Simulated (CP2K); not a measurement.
## K2Se: equation of state with LDA

K2Se:

```xyz
3
Lattice="5.4278 0.0000 0.0000 2.7139 4.7006 0.0000 2.7139 1.5669 4.4317" Properties=species:S:1:pos:R:3 pbc="T T T"
Se    0.0000    0.0000    0.0000
K     8.1416    4.7006    3.3238
K     2.7139    1.5669    1.1079
```

* Program: CP2K 2026.2
* Task: equation of state
* Functional: LDA
* Potentials or basis: GTH_POTENTIALS Se GTH-PADE-q6, K GTH-PADE-q9; TZVP-MOLOPT-PBE-GTH basis
* Density cutoff: 6123 eV
* k mesh: 6 × 6 × 6
* Occupations: fermi-dirac, width 0.05 eV
* Spin: no spin polarisation
* SCF solver: diagonalisation with k points
* Quickstep method: GPW
* EPS_DEFAULT: 1.0E-9
* EPS_SCF: 1.0E-6
* MAX_SCF: 100
* SCF_GUESS: ATOMIC
* k points reduced by the point group: yes
* Mesh centred on Gamma: yes
* CHOLESKY: OFF
* EPS_EIGVAL: 1.0E-7
* MIXING METHOD: BROYDEN_MIXING
* MIXING ALPHA: 0.4
* NBUFFER: 8
* NGRIDS: 4
* Basis sets: Se TZVP-MOLOPT-PBE-GTH-q6, K TZVP-MOLOPT-PBE-GTH-q9
* Potentials: Se GTH-PADE-q6 of GTH_POTENTIALS, K GTH-PADE-q9 of GTH_POTENTIALS
* ADDED_MOS: [12]
* REL_CUTOFF (Ry): 60 Ry
* MIXING BETA (1/bohr): 1.5 1/bohr
* CUTOFF of the grids: 450 Ry

```yaml
Equilibrium_volume: "34.31 Å³/atom (rough: see the caveat)"
Bulk_modulus: 20 GPa (rough)
```

Energy against volume, from the lowest point:
```
volume (Å³/atom)  energy (meV/atom)
          35.428               0.00
          36.182               3.71
          36.936               9.03
          37.690              15.70
          38.444              23.68
          39.197              32.80
          39.951              42.87
```

All runs of the series together: 3.8 min on 1 thread of Arm Neoverse V2, with other jobs on the host.

Caveat: the minimum lies near or beyond the end of the volumes run; the basis of atomic orbitals isn't converged, which shifts pressures, moduli and gaps.
